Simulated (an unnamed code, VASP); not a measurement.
# VO2 in VASP and in the unnamed code

```
CELL_PARAMETERS angstrom
2.51207 -1.53360 0.00000
2.51207 1.53360 0.00000
-1.55291 0.00000 4.80323
ATOMIC_POSITIONS crystal
V 0.00000 0.00000 0.00000
O 0.26167 0.26167 0.79892
O 0.73833 0.73833 0.20108
```

The cell comes from a database or a generator and needn't be the stable form of this composition.

Alike in both runs: functional PBEsol; k mesh 10 × 10 × 6; occupations fermi-dirac, width 0.05 eV; collinear spin, ferromagnetic start.

|  | VASP | unnamed code |
| --- | --- | --- |
| version | VASP 6.6.1 | unnamed code |
| potentials or method | VASP PAW PBE potentials, release 64 (V_sv, O) | unnamed-code PAW |
| plane-wave cutoff (eV) | 520 | 420 |
| valence electrons in the cell | 25 | 25 |
| task | single point | band structure |

VASP gave:

```
gap on the k mesh at the Fermi level (eV)                     : none
pressure (GPa)                                                : -12.4
largest component of the traceless stress (GPa)               : 6.29
rms of the force components (eV/Å)                            : 0.358
net moment per atom (μB)                                      : 0.33
size of the moment on the site where the two differ most (μB) : 1.03
```

Question: Which values does the unnamed code return?

Answer: gap on the k mesh at the Fermi level (eV): none; pressure (GPa): -13.1; largest component of the traceless stress (GPa): 6.73; rms of the force components (eV/Å): 0.377; net moment per atom (μB): 0.33; size of the moment on the site where the two differ most (μB): 0.81.

Site moments also hang on the region over which each program counts them. Atom by atom the forces differ by 0.024 eV/Å (rms over components). A gap of «none» marks a metal or a gap that the smearing closes. The functional is the same, so the differences come from potentials, cutoffs and numerics.

Caveats: semilocal functionals often make such compounds metallic where correlation or magnetic order opens a gap, which also shifts bond lengths; the PAW data sets were made with another functional, which shifts forces and pressure a little (VASP); the pressure holds a Pulay correction of +0.7 GPa for the finite cutoff (unnamed code); the PAW data sets come from PBE, with cores solved anew for the run's functional, which leaves a small shift of forces and pressure (unnamed code). With open d or f shells a metallic result of PBEsol can be an artefact of self-interaction; +U or a hybrid may open a gap.

Run times:

- unnamed code: 28 s of wall time on 2 threads of an Intel Xeon at 2.5 GHz (Skylake/Cascade Lake), started by `dft run input.yaml --threads 2 --pin off --max-ram 5632MiB --backend cpu --events-out ev --progress --plain --runs-dir out`.

Each run was timed once on a shared host, so it is rough. A run may also have computed things that aren't shown. The unnamed code was a development build.
